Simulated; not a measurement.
**Does relaxation matter for the field gradients of Mg₃BH₃O₆?**

Start: a computed structure from the Materials Project (it need not be an observed phase), atoms as given.

Space group P6_3/m (No. 176); a = 9.1164, c = 3.2062 Å, γ = 120.00°.

```
site  Wyckoff  site symmetry       x       y       z
  Mg       6h            m..  0.6240  0.6567  0.7500
   B       2c           -6..  0.3333  0.6667  0.2500
   H       6h            m..  0.1663  0.1711  0.7500
 O15       6h            m..  0.3984  0.8423  0.2500
 O17       6h            m..  0.9140  0.2060  0.2500
```

One atom of each set is listed.

All values are calculated (DFT, PBE, plane waves and PAW, scalar-relativistic, 420 eV cutoff, Γ-centred 3×3×7 k-points, Fermi–Dirac smearing 0.02 eV), not measured.

The largest force at the start is 0.18 eV/Å. Relaxing the ions at fixed cell moves them by 0.013 Å at most (atom 9, H) and 0.008 Å rms.

```tsv
site	moved (Å)	first shell before	first shell after	V_zz before (10²¹ V/m²)	η before
Mg	0.006	6 O at 2.07–2.17 Å	6 O at 2.08–2.17 Å	0.76	0.32
B	0.000	3 O at 1.40 Å	3 O at 1.40 Å	2.68	0.00
H	0.013	1 O at 0.97 Å	1 O at 0.97 Å	4.24	0.00
O15	0.003	1 B at 1.40 Å, 3 Mg at 2.11–2.17 Å	1 B at 1.40 Å, 3 Mg at 2.12–2.17 Å	-7.02	0.84
O17	0.008	1 H at 0.97 Å, 3 Mg at 2.07–2.11 Å	1 H at 0.97 Å, 3 Mg at 2.08–2.11 Å	13.41	0.01
```

Task: What are V_zz and η after the relaxation?

Result: 

| site | V_zz after | η after | change of V_zz |
| --- | --- | --- | --- |
| Mg | 0.74 | 0.19 | -0.02 |
| B | 2.68 | 0.00 | 0.00 |
| H | 4.35 | 0.00 | +0.11 |
| O15 | -7.02 | 0.84 | 0.00 |
| O17 | 13.27 | 0.01 | -0.14 |

The largest change of V_zz is on O17, from 13.41 to 13.27. In per cent, |V_zz| changes by -3 on Mg, 0 on B, +3 on H, -1 to 0 on O (all sites that start above 0.5).

Run times: of two timed runs behind this (inputs of 26 atoms), the shorter needed 22 s of wall time and the longer 38 s, on one thread of Intel Xeon Platinum 8488C (Sapphire Rapids). Launch command: `dft run input.yaml --threads 1 --pin off --max-ram 2560MiB --backend cpu --events-out ev --progress --plain --runs-dir out`. The hosts were shared, so the times are rough. The program was a development build.
